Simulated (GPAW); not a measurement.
AlAs:

```
As Al
1.0
     0.00000    2.83040    2.83040
     2.83040    0.00000    2.83040
     2.83040    2.83040    0.00000
As Al
1 1
Direct
  0.75000 0.75000 0.75000
  0.00000 0.00000 0.00000
```

Program: GPAW 26.7.0. Alike in all runs: task dielectric tensor; no spin polarisation; cell as given; k mesh 7 × 7 × 7; cutoff (eV) 400; smearing fermi-dirac 0.001 eV.

Problem. Order these runs on this cell by their band gap on the k mesh, lowest first.
A. level RPBE; potentials or basis the program's PAW data sets (release 1.2.1) made for this functional, pw
B. level GLLB-SC; potentials or basis the program's PAW data sets (release 1.2.1) made for this functional, pw
C. level PBEsol; potentials or basis PAW data sets generated in the run's folder for this functional, pw

Solution. C (1.43 eV), A (1.62 eV), B (1.80 eV).

Caveats: the long-wavelength limit can be off by a per cent or two; a model potential gives levels but no total energy (some runs); response on these states lacks terms of the Hamiltonian (some runs).

A k mesh can miss the band edges.

Run times: 3 timed runs behind this (inputs of 2 atoms) took 1.7 to 1.9 min of wall time each, on one thread of Arm Neoverse V1. The hosts were shared with other jobs, which can slow a run.
